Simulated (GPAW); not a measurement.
SiRu in GPAW: convergence with plane-wave cutoff (eV)

The system is SiRu.

```xyz
2
Lattice="2.9161 0.0000 0.0000 0.0000 2.9161 0.0000 0.0000 0.0000 2.9161" Properties=species:S:1:pos:R:3 pbc="T T T"
Ru    0.0000    0.0000    0.0000
Si    1.4581    1.4581    1.4581
```

The cell comes from a database or a generator and needn't be the stable form of this composition.

```yaml
Program: GPAW 26.7.0
Task: convergence study
Functional: PBE
Potentials_or_basis: GPAW PAW data sets (gpaw-data 1.2.1)
Cutoff: 200 eV
Basis: pw
k_mesh: 9 × 9 × 9
Occupations: fermi-dirac, width 0.05 eV
Spin: no spin polarisation
```

These are the settings of the first run; the series varies plane-wave cutoff (eV), with any setting tied to it.

Hardware: 1 thread of Arm Neoverse V1, on a shared host.

```
plane-wave cutoff (eV)  energy less the tightest run, at zero smearing (meV/atom)  pressure (GPa)  SCF cycles  CPU time (s)  peak memory (GiB)
                   200                                                     444.52            3.05          10           5.9               0.12
                   250                                                     328.99            0.89          10           6.3               0.12
                   300                                                     197.69            0.59          10           6.5               0.12
                   350                                                      98.91            2.61          10             8               0.13
                   400                                                      45.99            4.56          10             8               0.13
                   500                                                       9.21            6.45          10           8.8               0.13
                   600                                                       2.03            6.89          10            14               0.14
                   800                                                       0.10            7.03          10            14               0.15
                  1000                                                       0.00            7.03          10            26               0.18
```

Against the tightest run, the energy stays within 1 meV/atom from 800 on; the pressure stays within 0.1 GPa from 800 on. The tightest run that finished is the yardstick and may itself not be fully converged.
